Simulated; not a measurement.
Crystal: CsI.

```xyz
2
Lattice="4.5667 0.0000 0.0000 0.0000 4.5667 0.0000 0.0000 0.0000 4.5667" Properties=species:S:1:pos:R:3 pbc="T T T"
Cs    0.0000    0.0000    0.0000
I     2.2833    2.2833    2.2833
```

Base run:

```yaml
Program: an electronic-structure code
Functional: PBEsol
Potentials_or_basis: all-electron LAPW, scalar-relativistic
Cutoff: 91 eV (chosen from the basis error)
Basis_error_allowed: 0.001 eV/atom
k_mesh: 6 × 6 × 6
Occupations: gaussian, width 0.02 eV
Spin: no spin polarisation
```

Its results: band gap on the k mesh 3.72 eV, indirect (least direct gap 3.80 eV); pressure -0.5 GPa.

Q: The run is repeated on the same cell with these changes: functional from PBEsol to BLYP; occupations from gaussian, width 0.02 eV to fermi-dirac, width 0.05 eV. What comes out?

A: Band gap on the k mesh 3.96 eV, indirect (least direct gap 4.04 eV); pressure 2.0 GPa.

Caveats: spin-orbit coupling is left out, which moves the levels of the heavy elements.

Wall times with 2 atoms in the input: PBEsol single point, 4.4 s on one thread of Arm Neoverse V2; BLYP band structure, 4.7 s on one thread of Intel Xeon Platinum 8488C (Sapphire Rapids). This isn't a like-for-like benchmark. The hosts were shared with other jobs. The program was a development build.
